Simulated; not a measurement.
Deforming CuCl

```xyz
4
Lattice="3.9100 0.0000 0.0000 -1.9550 3.3862 0.0000 0.0000 0.0000 6.4200" Properties=species:S:1:pos:R:3 pbc="T T T"
Cu    0.0000    2.2574    0.0000
Cu    1.9550    1.1287    3.2100
Cl    0.0000    2.2574    2.4717
Cl    1.9550    1.1287    5.6817
```

Atom numbers follow the list: Cu1, Cu2, Cl3, Cl4.

The conventional cell has a = 3.910 Å, b = 3.910 Å, c = 6.420 Å, α = 90.00°, β = 90.00°, γ = 120.00°. Cu (atom 1) is surrounded by 4 Cl at 2.38 to 2.47 Å. Around Cl (atom 3) lie 4 Cu at 2.38 to 2.47 Å.

The cell is COD entry 9008865, as deposited and not checked against the literature; nothing was relaxed.

Level of theory: DFT, PBE, all-electron PAW with datasets made for the crystal, scalar-relativistic.

Numerical set-up: a Γ-centred 12×12×7 k mesh, Fermi–Dirac smearing of 0.03 eV, cutoff 280 eV (chosen by the program for this cell), no spin polarisation.

The unchanged cell is at -2.41 GPa.

Semilocal functionals give too small gaps.

x, y and z are the Cartesian axes of the cell as listed; fractional coordinates follow a strain, and an engineering shear is twice the off-diagonal strain component.

Vzz stands for the principal value of largest size of the field-gradient tensor, whatever its axis.

With equal xy, yz and zx engineering shear strains of -2 %: energy change +1 meV/atom; stress change (xx, yy, zz, yz, xz, xy) 0.04, 0.03, 0.02, 0.25, 0.25, 0.47 GPa, compression positive; change of the force on Cl4 (-0.074, -0.021, -0.005) eV/Å; Vzz in 10²¹ V/m²: Cu1 0.94 → 0.96 (η = 0.75), Cu2 0.94 → 0.97 (η = 0.33), Cl3 -1.04 → -1.26 (η = 0.40), Cl4 -1.04 → -1.10 (η = 0.24); gap on the k mesh 0.44 → 0.43 eV.

Problem. With this change (equal xy, yz and zx engineering shear strains of +1 %), what becomes of the energy and stress and forces and field gradients and gap?

Solution. Energy change under 1 meV/atom; stress change (xx, yy, zz, yz, xz, xy) 0.01, 0.01, 0.01, -0.12, -0.12, -0.23 GPa, compression positive; change of the force on Cl4 (0.032, 0.007, -0.001) eV/Å; Vzz in 10²¹ V/m²: Cu1 0.94 → 0.95 (η = 0.38), Cu2 0.94 → 0.95 (η = 0.20), Cl3 -1.04 → -1.09 (η = 0.36), Cl4 -1.04 → -1.06 (η = 0.14); gap on the k mesh 0.44 → 0.44 eV.

With equal xy, yz and zx engineering shear strains of +3 %: energy change +3 meV/atom; stress change (xx, yy, zz, yz, xz, xy) 0.09, 0.08, 0.05, -0.35, -0.36, -0.68 GPa, compression positive; change of the force on Cl4 (0.086, 0.015, -0.011) eV/Å; Vzz in 10²¹ V/m²: Cu1 0.94 → -1.03 (η = 0.94), Cu2 0.94 → 0.99 (η = 0.59), Cl3 -1.04 → -1.35 (η = 0.99), Cl4 -1.04 → -1.14 (η = 0.42); gap on the k mesh 0.44 → 0.42 eV.

Problem. With this change (equal xy, yz and zx engineering shear strains of -3 %), what becomes of the energy and stress and forces and field gradients and gap?

Solution. Energy change +3 meV/atom; stress change (xx, yy, zz, yz, xz, xy) 0.10, 0.08, 0.05, 0.38, 0.38, 0.72 GPa, compression positive; change of the force on Cl4 (-0.117, -0.035, -0.011) eV/Å; Vzz in 10²¹ V/m²: Cu1 0.94 → -1.03 (η = 0.92), Cu2 0.94 → 1.02 (η = 0.45), Cl3 -1.04 → -1.50 (η = 0.41), Cl4 -1.04 → -1.16 (η = 0.31); gap on the k mesh 0.44 → 0.43 eV.

With equal xy, yz and zx engineering shear strains of -1 %: energy change under 1 meV/atom; stress change (xx, yy, zz, yz, xz, xy) 0.01, 0.01, 0.01, 0.12, 0.12, 0.23 GPa, compression positive; change of the force on Cl4 (-0.035, -0.009, -0.001) eV/Å; Vzz in 10²¹ V/m²: Cu1 0.94 → 0.94 (η = 0.39), Cu2 0.94 → 0.95 (η = 0.18), Cl3 -1.04 → -1.10 (η = 0.27), Cl4 -1.04 → -1.06 (η = 0.13); gap on the k mesh 0.44 → 0.44 eV.

Problem. With this change (equal xy, yz and zx engineering shear strains of +2 %), what becomes of the energy and stress and forces and field gradients and gap?

Solution. Energy change +1 meV/atom; stress change (xx, yy, zz, yz, xz, xy) 0.04, 0.03, 0.02, -0.24, -0.24, -0.46 GPa, compression positive; change of the force on Cl4 (0.060, 0.012, -0.005) eV/Å; Vzz in 10²¹ V/m²: Cu1 0.94 → 0.97 (η = 0.74), Cu2 0.94 → 0.96 (η = 0.39), Cl3 -1.04 → -1.20 (η = 0.71), Cl4 -1.04 → -1.09 (η = 0.29); gap on the k mesh 0.44 → 0.43 eV.

Timing: 7 timed runs behind this (inputs of 4 atoms) took 76 s to 4.3 min of wall time each (median 3.2 min), on one thread of Arm Neoverse V1 or Intel Xeon 6975P-C (Granite Rapids). Launch command: `dft run input.yaml --threads 1 --pin off --max-ram 6144MiB --backend cpu --events-out ev --progress --plain --runs-dir out`. The hosts were shared with other jobs. The program was a development build.
